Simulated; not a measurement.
# SbAs, space group R3m: a short molecular-dynamics run

Program: an electronic-structure code through its Python package.

Typed at the interpreter:
```pycon
>>> import warnings
>>> import dft as az
>>> import matplotlib.pyplot as plt
>>> import numpy as np
>>> params = {
...     "xc": "lda",
...     "kmesh": (1, 2, 1),
...     "filling": "fixed",
...     "scf_tol": 1e-10,
...     "n_steps": 25,
...     "temperature_k": 300,
... }
>>> warnings.simplefilter("ignore", az.DeckWarning)
>>> crystal = (
...     az.Lattice.of((2.03271, 1.17359, 3.71659), (-2.03271, 1.17359, 3.71659), (0.0, -2.34718, 3.71659))
...     .atom("Sb", (0.2291, 0.2291, 0.2291))
...     .atom("As", (0.7709, 0.7709, 0.7709))
... )
>>> calc = crystal.supercell(2, 1, 2).calculation()
>>> calc = calc.functional(params["xc"])
>>> calc = calc.kpoints(*params["kmesh"])
>>> calc = calc.occupations(params["filling"])
>>> calc = calc.scf(tolerance=params["scf_tol"]).md("nvt_nose_hoover", timestep=3.0, steps=params["n_steps"], temperature=params["temperature_k"], initial_velocities="maxwell_boltzmann", seed=885)
>>> steps = []
>>> def collect(event):
...     if event["event"] == "md_step":
...         steps.append(event["data"])
...
>>> done = calc.session().plan().execute(on_event=collect)
>>> r = done.report
>>> type(done).__name__, type(r).__name__
('RunOutcome', 'dict')
>>> print(" step   t (fs)     E_pot (eV)   E_kin (eV)    T (K)")
 step   t (fs)     E_pot (eV)   E_kin (eV)    T (K)
>>> for s in steps[::1]:
...     print(f"{s['step']:5d} {s['time_fs']:8.1f} {s['lagrangian_ev']:14.4f} {s['e_kin_ev']:12.4f} {s['temperature_k']:8.1f}")
...
    0      0.0    -44431.3501       0.2714    300.0
    1      3.0    -44431.3845       0.3057    337.9
    2      6.0    -44431.4559       0.3767    416.3
    3      9.0    -44431.5597       0.4796    530.0
    4     12.0    -44431.6892       0.6072    671.1
    5     15.0    -44431.8358       0.7500    828.9
    6     18.0    -44431.9894       0.8963    990.6
    7     21.0    -44432.1391       1.0336   1142.3
    8     24.0    -44432.2743       1.1493   1270.2
    9     27.0    -44432.3855       1.2324   1362.1
   10     30.0    -44432.4653       1.2748   1408.9
   11     33.0    -44432.5092       1.2726   1406.4
   12     36.0    -44432.5161       1.2265   1355.6
   13     39.0    -44432.4886       1.1425   1262.7
   14     42.0    -44432.4325       1.0300   1138.4
   15     45.0    -44432.3560       0.9010    995.7
   16     48.0    -44432.2687       0.7674    848.1
   17     51.0    -44432.1799       0.6401    707.4
   18     54.0    -44432.0978       0.5275    583.0
   19     57.0    -44432.0289       0.4350    480.8
   20     60.0    -44431.9775       0.3656    404.1
   21     63.0    -44431.9456       0.3197    353.3
   22     66.0    -44431.9333       0.2961    327.3
   23     69.0    -44431.9396       0.2927    323.5
   24     72.0    -44431.9623       0.3066    338.9
   25     75.0    -44431.9992       0.3350    370.2
>>> temperature = np.array([s["temperature_k"] for s in steps])
>>> print(f"mean temperature of the second half {temperature[len(steps) // 2 :].mean():.1f} K")
mean temperature of the second half 625.6 K
>>> time = [s["time_fs"] for s in steps]
>>> fig, ax = plt.subplots(figsize=(5, 3))
>>> ax.plot(time, [s["lagrangian_ev"] - steps[0]["lagrangian_ev"] for s in steps], label="potential")
[<matplotlib.lines.Line2D object at 0x...>]
>>> ax.plot(time, [s["e_kin_ev"] for s in steps], label="kinetic")
[<matplotlib.lines.Line2D object at 0x...>]
>>> ax.set(xlabel="time (fs)", ylabel="energy (eV)")
[Text(0.5, 0, 'time (fs)'), Text(0, 0.5, 'energy (eV)')]
>>> ax.legend()
<matplotlib.legend.Legend object at 0x...>
>>> fig.tight_layout()
>>> fig.savefig("md.png", dpi=100)
>>> track = np.array([s["positions_ang"] for s in steps])
>>> names = np.array([site.symbol for site in done.lattice.sites])
>>> for name in sorted(set(names)):
...     msd = ((track[:, names == name] - track[0, names == name]) ** 2).sum(axis=2).mean(axis=1)
...     print(f"mean square displacement of {name} (A^2):", np.round(msd[:: max(len(msd) // 6, 1)], 4))
...
mean square displacement of As (A^2): [0.     0.0014 0.0102 0.0325 0.0635 0.0901 0.1038]
mean square displacement of Sb (A^2): [0.     0.0013 0.0068 0.0184 0.0333 0.0453 0.0508]
```

Notes:
- Absolute energies stand on the zero of these potentials, so only differences at equal settings mean something. A total without «per atom» is that of the whole cell that was run.
- The k-point mesh is coarse, and energy and stress weren't tested for convergence.
- The structure comes from a database of computed cells and needn't be a stable or known phase.
- A small cell, a coarse mesh and a very short run: it shows the set-up and gives no equilibrium averages.
- The whole script took 33 s on 1 thread of Arm Neoverse V2, with other jobs on the host, peak memory 0.54 GiB.
